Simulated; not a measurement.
How far is PAW off for LaAg?

```
La Ag
1.0
     3.76000    0.00000    0.00000
     0.00000    3.76000    0.00000
     0.00000    0.00000    3.76000
La Ag
1 1
Direct
  0.50000 0.50000 0.50000
  0.00000 0.00000 0.00000
```

Atoms are numbered in the order listed.

The cell is COD entry 9008798, as deposited and not checked against the literature; nothing was relaxed.

No spin–orbit coupling, which matters for the heavy atoms here.

Levels of theory: DFT, PBE, PAW with the program's default frozen-core files, scalar-relativistic; DFT, PBE, all-electron PAW with datasets made for the crystal, scalar-relativistic; DFT, PBE, all-electron LAPW, scalar-relativistic.

For PAW: a Γ-centred 9×9×9 k mesh, Fermi–Dirac smearing of 0.08 eV, cutoff 420 eV, no spin polarisation. The crystal-made all-electron datasets (AE datasets) take a cutoff of 260 eV at this cell. LAPW targets a basis error of 0.25 meV/atom. The runs share mesh, smearing and spin set-up. Plane-wave (PAW) pressures include the program's estimate of the Pulay term.

Stress and pressure are positive in compression.

Levels count from the Fermi level.

```csv
quantity,PAW,AE datasets,LAPW
pressure (GPa),3.25,3.26,3.26
highest filled level at Γ (eV),-4.673,-4.674,-4.674
lowest empty level at Γ (eV),0.197,0.197,0.197
highest filled level at M (eV),-2.619,-2.620,-2.620
lowest empty level at M (eV),?,0.894,0.894
highest filled level at R (eV),-1.728,-1.728,-1.728
lowest empty level at R (eV),?,0.124,0.124
```

(1) What belongs in the row "lowest empty level at R (eV)", column "PAW"?

(2) What belongs in the row "lowest empty level at M (eV)", column "PAW"?

Answers

(1) 0.118.

(2) 0.885.

Timing: 3 timed runs behind this (inputs of 2 atoms) needed 14 to 30 s of wall time each, on one thread (processor not recorded). The program was a development build.
